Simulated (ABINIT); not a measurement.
# FeO (Wuestite) (R-3m) in ABINIT: a series of runs

One crystal, FeO (Wuestite), is run at these levels: PBEsol, LDA-PZ+U; tasks: phonons, single point.

Everything below comes from runs of ABINIT 10.8.3 (patched build). Logs are shortened: lines on timing, memory, paths and dates and some standing lists are left out, and cuts for length are marked. The log counts tension as positive stress, the text compression.

**1. The structure**

The structure is trigonal, space group R-3m (No. 166). The conventional cell has a = 3.038 Å, b = 3.038 Å, c = 7.559 Å, α = 90.00°, β = 90.00°, γ = 120.00°. Fe (site symmetry -3m) is surrounded by 6 O at 2.16 Å. Around O (site symmetry -3m) lie 6 Fe at 2.16 Å.

**2. Phonons, PBEsol, collinear spin, ferromagnetic start (cell relaxed at zero pressure by an earlier run)**

Contents of run.abi:

```
# Datasets
ndtset 2

# Pseudopotentials
pp_dirpath "./"
pseudos "Fe.upf, O.upf"

# Structure
acell 3*1.0 Angstrom
rprim
     1.4996836100     0.8658427300     2.4489597500
    -1.4996836100     0.8658427300     2.4489597500
     0.0000000000    -1.7316854700     2.4489597500
ntypat 2
znucl 26 8
natom 2
typat 1 2
chkprim 0
chksymtnons 0
tolsym 1.0e-6
xred
            0.0            0.0            0.0
            1/2            1/2            1/2

# Plane-wave basis
ecut 45.0
ecutsm 0.5

# k points
ngkpt 8 8 8
nshiftk 1
shiftk 0.0 0.0 0.0

# Exchange and correlation
ixc -116133

# Bands and occupations
nband 20
occopt 3
tsmear 0.05 eV

# Spin
nsppol 2
spinat
     0.0000000000     0.0000000000     3.0000000000
     0.0000000000     0.0000000000     0.0000000000

# SCF cycle
nstep 80

# Output
prteig 0
prtebands 0
prtwf 0
prtden 0
prtpot 0

# Dataset 1: ground state
kptopt1 1
tolvrs1 1.0e-15
prtwf1 1
tolwfr1 1.0e-14
nbdbuf1 4
nline1 6

# Dataset 2: response at q = 0 to atomic displacements
rfphon2 1
rfatpol2 1 2
rfdir2 1 1 1
getwfk2 1
kptopt2 2
nqpt2 1
qpt2 0.0 0.0 0.0
tolvrs2 1.0e-8
```

Contents of mrgddb.in:

```
merged_DDB
FeO
2
runo_DS1_DDB
runo_DS2_DDB
```

Contents of anaddb.abi:

```
ddb_filepath "merged_DDB"
output_file "anaddb.abo"
outdata_prefix "ana"
asr 2
chneut 0
dipdip 0
dieflag 0
enunit 0
eivec 1
nph1l 1
qph1l 0.0 0.0 0.0 1.0
```

Potentials or basis: PseudoDojo NC SR PBEsol v0.4.1 standard.

Run with:

```bash
> mpirun --bind-to none -np 4 abinit run.abi > log 2>&1
> mrgddb < mrgddb.in > mrgddb.log 2>&1
> anaddb anaddb.abi > anaddb.log 2>&1
```

run.abo:

```text
.Version 10.8.3 of ABINIT
 DATASET    1 : space group R-3 m (#166); Bravais hR (rhombohedral)
================================================================================
 Values of the parameters that define the memory need for DATASET  1.
     intxc =       0    ionmov =       0      iscf =       7    lmnmax =       6
     lnmax =       6     mgfft =      36  mpssoang =       3    mqgrid =    3001
     natom =       2  nloc_mem =       1    nspden =       2   nspinor =       1
    nsppol =       2      nsym =      12    n1xccc =    2501    ntypat =       2
    occopt =       3   xclevel =       2
       mpw =        1880          nfft =       46656          nkpt =          65
================================================================================
================================================================================

 DATASET    2 : space group R-3 m (#166); Bravais hR (rhombohedral)
================================================================================
 Values of the parameters that define the memory need for DATASET  2 (RF).
     intxc =       0      iscf =       7    lmnmax =       6     lnmax =       6
     mgfft =      36  mpssoang =       3    mqgrid =    3001     natom =       2
  nloc_mem =       1    nspden =       2   nspinor =       1    nsppol =       2
      nsym =      12    n1xccc =    2501    ntypat =       2    occopt =       3
   xclevel =       2
      nfft =       46656          nkpt =         260
================================================================================
================================================================================

--------------------------------------------------------------------------------
------------- Echo of variables that govern the present computation ------------
--------------------------------------------------------------------------------
 -outvars: echo values of preprocessed input variables --------
            acell      1.8897261259E+00  1.8897261259E+00  1.8897261259E+00 Bohr
              amu      5.58470000E+01  1.59994000E+01
          chkprim           0
      chksymtnons           0
             ecut      4.50000000E+01 Hartree
           ecutsm      5.00000000E-01 Hartree
           getwfk1          0
           getwfk2          1
                       outvar_i_n : Printing only first  50 k-points.
              ixc     -116133
           jdtset        1    2
                       outvar_i_n : Printing only first  50 k-points.
           kptopt1          1
           kptopt2          2
         kptrlatt        8    0    0      0    8    0      0    0    8
          kptrlen      4.53436962E+01
            natom           2
            nband1         20
            nband2         20
           nbdbuf1          4
           nbdbuf2          2
           ndtset           2
            ngfft          36      36      36
             nkpt1         65
             nkpt2        260
            nline1          6
            nline2          4
             nqpt1          0
             nqpt2          1
           nspden           2
           nsppol           2
            nstep          80
             nsym          12
           ntypat           2
                       prtocc : prtvol=0, do not print more k-points.
                       1.000000  1.000000  1.000000  1.000000  1.000000  1.000000
                       1.000000  1.000000  1.000000  1.000000  1.000000  0.000000
                       0.000000  0.000000  0.000000  0.000000  0.000000  0.000000
                       0.000000  0.000000
                       1.000000  1.000000  1.000000  1.000000  1.000000  1.000000
                       1.000000  1.000000  1.000000  1.000000  1.000000  0.000000
                       0.000000  0.000000  0.000000  0.000000  0.000000  0.000000
                       0.000000  0.000000
                       1.000000  1.000000  1.000000  1.000000  1.000000  1.000000
[... 706 lines left out ...]
 ------------------------------------------------------------------------------------------------------------
 Radius=ratsph(iatom), smearing ratsm=  0.0000. Diff(up-dn)=approximate z local magnetic moment.
    Atom    Radius    up_density   dn_density  Total(up+dn)  Diff(up-dn)
    1 Fe   2.00000     0.000000    -0.000000     -0.000000     0.000000
    2  O   2.00000     0.000000    -0.000000      0.000000     0.000000
 ------------------------------------------------------------------------------------------------------------
  Sum:                 0.000000    -0.000000     -0.000000     0.000000
 Total magnetization (from the atomic spheres):                0.000000
 Total magnetization (exact up - dn):                          0.000000

================================================================================

 ----iterations are completed or convergence reached----

 Mean square residual over all n,k,spin=   84.842E-17; max=  29.970E-15

 2DEtotal=    0.1164289161E+01 Ha. Also 2DEtotal=    0.316819220512E+02 eV
    (2DErelax=   -9.8871326141E+03 Ha. 2DEnonrelax=    9.8882969033E+03 Ha)
    (  non-var. 2DEtotal :    1.1642942890E+00 Ha)

--------------------------------------------------------------------------------
 Perturbation wavevector (in red.coord.)   0.000000  0.000000  0.000000
 Perturbation : displacement of atom   2   along direction   1
 Found     2 symmetries that leave the perturbation invariant.
 symkpt : the number of k-points, thanks to the symmetries,
 is reduced to   150 .

--------------------------------------------------------------------------------

--------------------------------------------------------------------------------

 dfpt_looppert : total number of electrons, from k and k+q
  fully or partially occupied states are    2.200000E+01 and    2.200000E+01.
 Initialisation of the first-order wave-functions :
  ireadwf=   0

--- !BeginCycle
iteration_state: {dtset: 2, }
solver: {iscf: 7, nstep: 80, nline: 4, wfoptalg: 0, }
tolerances: {tolvrs: 1.00E-08, }
...

     iter   2DEtotal(Ha)        deltaE(Ha) residm    vres2    difmagsph maxmagsph
-ETOT  1   9.0304162416234     -1.854E+03 4.540E+00 3.306E+04 8.260E-07 8.260E-07
 ETOT  2   1.8670240984215     -7.163E+00 5.357E-02 2.867E+03 1.139E-06 4.620E-07
 ETOT  3   1.1984298269621     -6.686E-01 5.988E-03 1.565E+02 1.415E-06 1.411E-06
 ETOT  4   1.1664214460647     -3.201E-02 2.160E-04 6.568E+00 3.376E-06 2.415E-06
 ETOT  5   1.1654404390764     -9.810E-04 7.433E-06 3.143E-01 5.914E-06 3.870E-06
 ETOT  6   1.1653905666894     -4.987E-05 6.190E-07 2.926E-02 1.216E-05 8.661E-06
 ETOT  7   1.1653842186687     -6.348E-06 7.352E-08 8.081E-04 2.166E-05 1.300E-05
 ETOT  8   1.1653841269871     -9.168E-08 2.604E-09 8.738E-05 4.301E-05 3.001E-05
 ETOT  9   1.1653841447916      1.780E-08 3.070E-10 1.709E-04 8.015E-05 5.014E-05
 ETOT 10   1.1653841125293     -3.226E-08 4.598E-11 4.543E-07 5.183E-05 1.687E-06
 ETOT 11   1.1653841124836     -4.570E-11 2.654E-12 1.566E-08 1.583E-06 1.035E-07
 ETOT 12   1.1653841124582     -2.547E-11 1.885E-13 5.606E-09 1.102E-07 1.571E-07

 At SCF step   12       vres2   =  5.61E-09 < tolvrs=  1.00E-08 =>converged.
 Integrated electronic and magnetization densities in atomic spheres:
 ------------------------------------------------------------------------------------------------------------
 Radius=ratsph(iatom), smearing ratsm=  0.0000. Diff(up-dn)=approximate z local magnetic moment.
    Atom    Radius    up_density   dn_density  Total(up+dn)  Diff(up-dn)
    1 Fe   2.00000    -0.000000    -0.000000     -0.000000    -0.000000
    2  O   2.00000    -0.000000    -0.000000     -0.000000    -0.000000
 ------------------------------------------------------------------------------------------------------------
  Sum:                -0.000001    -0.000000     -0.000001    -0.000000
 Total magnetization (from the atomic spheres):               -0.000000
 Total magnetization (exact up - dn):                          0.000000

================================================================================

 ----iterations are completed or convergence reached----

 Mean square residual over all n,k,spin=   19.657E-16; max=  18.852E-14

 2DEtotal=    0.1165384112E+01 Ha. Also 2DEtotal=    0.317117172090E+02 eV
    (2DErelax=   -1.8620330710E+03 Ha. 2DEnonrelax=    1.8631984551E+03 Ha)
    (  non-var. 2DEtotal :    1.1653826145E+00 Ha)

================================================================================

 ---- first-order wavefunction calculations are completed ----

 ==> Compute Derivative Database <==

  Dynamical matrix, in cartesian coordinates,
   if specified in the inputs, asr has been imposed
     j1       j2             matrix element
  dir pert dir pert     real part    imaginary part

   1    1   1    1         0.0362283466         0.0000000000
   1    1   1    2        -0.0362283466         0.0000000000

   2    1   2    1         0.0362283568         0.0000000000
   2    1   2    2        -0.0362283568         0.0000000000
[... 10 lines left out ...]
   3    2   3    1        -0.0362280244         0.0000000000
   3    2   3    2         0.0362280244         0.0000000000

  Phonon wavevector (reduced coordinates) :  0.00000  0.00000  0.00000
 Phonon energies in Hartree :
   0.000000E+00  0.000000E+00  0.000000E+00  1.264134E-03  1.264141E-03
   1.264141E-03
 Phonon frequencies in cm-1    :
   0.000000E+00  0.000000E+00  0.000000E+00  2.774452E+02  2.774469E+02
   2.774470E+02

== END DATASET(S) ==============================================================
================================================================================

 -outvars: echo values of variables after computation  --------
            acell      1.8897261259E+00  1.8897261259E+00  1.8897261259E+00 Bohr
           etotal1    -1.4168891210E+02
           etotal2     1.1653841125E+00
            fcart1    -0.0000000000E+00 -0.0000000000E+00 -0.0000000000E+00
                      -0.0000000000E+00 -0.0000000000E+00 -0.0000000000E+00
            fcart2     0.0000000000E+00  0.0000000000E+00  0.0000000000E+00
                       0.0000000000E+00  0.0000000000E+00  0.0000000000E+00
            rprim      1.4996836100E+00  8.6584273000E-01  2.4489597500E+00
                      -1.4996836100E+00  8.6584273000E-01  2.4489597500E+00
                       0.0000000000E+00 -1.7316854700E+00  2.4489597500E+00
           strten1     7.3023668154E-09  7.4719050391E-09 -3.5240088174E-09
                       3.8432135066E-11  0.0000000000E+00  0.0000000000E+00
           strten2     0.0000000000E+00  0.0000000000E+00  0.0000000000E+00
                       0.0000000000E+00  0.0000000000E+00  0.0000000000E+00
           xangst      0.0000000000E+00  0.0000000000E+00  0.0000000000E+00
                       3.4251780977E-17 -4.9999999764E-09  3.6734396250E+00
             xred      0.0000000000E+00  0.0000000000E+00  0.0000000000E+00
                       5.0000000000E-01  5.0000000000E-01  5.0000000000E-01
 Calculation completed.
```

Wall time 4.4 min (4 MPI ranks of Arm Neoverse V2, shared host); peak memory 0.88 GiB.

Results:

```
Free energy                   : -3855.5517 eV
Pressure                      : 0.0 GPa
Band gap on the k mesh        : none (metal or under the smearing width)
Net moment                    : 4.00 μB per cell
Site moments                  : Fe +3.54; O +0.35 μB
Highest phonon frequency at Γ : 277 cm⁻¹
```

Phonon frequencies in cm⁻¹ (negative: imaginary):
| q point | frequencies |
| --- | --- |
| (0.000, 0.000, 0.000) | 0 0 0 277 277 277 |

Caveat: the mesh is coarse for a metal's response; this build's spin-polarised response under this functional may be imprecise; a cell with one magnetic atom can't hold antiferromagnetic order, which such compounds often take; semilocal functionals often make such compounds metallic where correlation or magnetic order opens a gap, which also shifts bond lengths.

**3. Single point, LDA-PZ+U, collinear spin, ferromagnetic start**

Contents of run.abi:

```
# Pseudopotentials
pp_dirpath "./"
pseudos "Fe.LDA_PW-JTH.xml, O.LDA_PW-JTH.xml"

# Structure
acell 5.8011900809 5.8011900809 5.8011900809
rprim
     0.4947528865     0.2856457122     0.8207472866
    -0.4947528865     0.2856457122     0.8207472866
     0.0000000000    -0.5712914244     0.8207472866
ntypat 2
znucl 26 8
natom 2
typat 1 2
xred
     0.0000000000     0.0000000000     0.0000000000
     0.5000000000     0.5000000000     0.5000000000

# Plane-wave basis
ecut 707.496042 eV
pawecutdg 48.0

# k points
kptopt 1
ngkpt 8 8 8
nshiftk 1
shiftk 0.0 0.0 0.0

# Exchange and correlation
ixc -1009

# Bands and occupations
nband 16
occopt 3
tsmear 0.05 eV

# Spin
nsppol 2
spinat
     0.0000000000     0.0000000000     3.0000000000
     0.0000000000     0.0000000000     0.0000000000

# DFT+U
usepawu 4
lpawu 2 -1
upawu 6.0 0.0 eV
jpawu 0.0 0.0 eV

# SCF cycle
nstep 100
tolvrs 1.0e-9

# Output
iomode 3
prtwf 0
prteig 0
prtebands 0
enunit 2
prtden 1
prtvha 1
prtvclmb 1
prtpot 1
```

Potentials or basis: JTH PAW LDA v2.0.

Run with:

```bash
> abinit run.abi > log 2>&1
```

It took 2.9 min on 1 thread of Arm Neoverse V1, shared host; peak memory 0.13 GiB.

The run converged. Its results:

```
Free energy                                           : -3821.2645 eV
Pressure                                              : -28.6 GPa
Band gap on the k mesh                                : none (metal or under the smearing width)
Net moment                                            : 2.64 μB per cell
Site moments                                          : Fe +2.53; O +0.03 μB
Valence electrons inside the program's atomic spheres : Fe 14.23; O 4.44
```

Levels at points of the mesh, in eV from the Fermi level:
Spin up:
```csv
k point,band 10,band 11,band 12,band 13,band 14,band 15,band 16
"(0.00, 0.00, 0.00)",-3.06,-3.06,-1.96,-1.96,1.22,16.18,17.35
"(0.50, 0.00, 0.00)",-2.30,-1.78,1.06,1.09,5.01,9.46,13.37
"(0.50, 0.50, 0.00)",-2.13,-2.13,-1.53,-1.03,6.55,9.52,11.52
"(0.50, 0.50, 0.50)",-2.34,-1.84,1.04,1.04,5.13,9.22,13.76
```
Spin down:
```csv
k point,band 7,band 8,band 9,band 10,band 11,band 12,band 13,band 14
"(0.00, 0.00, 0.00)",-3.06,-3.06,-1.11,-1.03,-1.03,1.23,1.56,1.56
"(0.50, 0.00, 0.00)",-4.74,-4.65,-0.02,0.06,0.25,3.85,3.88,5.01
"(0.50, 0.50, 0.00)",-4.27,-4.16,-2.24,0.28,0.29,2.12,2.46,6.62
"(0.50, 0.50, 0.50)",-4.60,-4.60,0.00,0.00,0.19,3.83,3.83,5.13
```

Eigenvalues of the final occupation matrices:
| site | spin | trace | eigenvalues |
| --- | --- | --- | --- |
| atom 1 | 1 | 4.21 | 0.73 0.73 0.92 0.92 0.92 |
| atom 1 | 2 | 1.67 | 0.08 0.08 0.50 0.50 0.50 |

Caveat: the pressure on the cell as given is tens of GPa; a cell with one magnetic atom can't hold antiferromagnetic order, which such compounds often take.
